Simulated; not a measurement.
**All-electron card of HfMo2**

```
CELL_PARAMETERS angstrom
0.00000 3.77750 3.77750
3.77750 0.00000 3.77750
3.77750 3.77750 0.00000
ATOMIC_POSITIONS crystal
Hf 0.50000 0.50000 0.50000
Hf 0.75000 0.75000 0.75000
Mo 0.12500 0.12500 0.12500
Mo 0.62500 0.12500 0.12500
Mo 0.12500 0.12500 0.62500
Mo 0.12500 0.62500 0.12500
```

Atom numbers follow the list: Hf1, Hf2, Mo3, Mo4, Mo5, Mo6.

The cell is COD entry 1537907, as deposited and not checked against the literature; nothing was relaxed.

No spin–orbit coupling, which matters for the heavy atoms here.

All numbers are computed: DFT, PBE, all-electron LAPW, scalar-relativistic; DFT, PBE, PAW with the program's default frozen-core files, scalar-relativistic.

For LAPW: a Γ-centred 8×8×8 k mesh, Fermi–Dirac smearing of 0.03 eV, basis error target 0.5 meV/atom, no spin polarisation. PAW takes a cutoff of 420 eV at this cell. The runs share mesh, smearing and spin set-up. Values come from LAPW unless marked.

```
Band gap                                                                                                               : none: bands cross the Fermi level, a metal
Bader charges (from the PAW run)                                                                                       : Hf1 +1.27, Mo3 -0.64 e
Löwdin charges (with 0.39 e of the cell spilling out of the atomic basis, so their sizes and signs hang on that basis) : Hf1 0.32, Mo3 -0.06 e
Volume per atom                                                                                                        : 17.97 Å³
```

Pressure at this cell: what does the calculation give?

1.26 GPa.

Predict this quantity. Density of states at the Fermi level (0.2 eV bin).

3.10 states/eV per cell.

Of two timed runs behind this (inputs of 6 atoms), the shorter needed 17 s of wall time and the longer 57 s, on 2 threads (processor not recorded). The program was a development build.
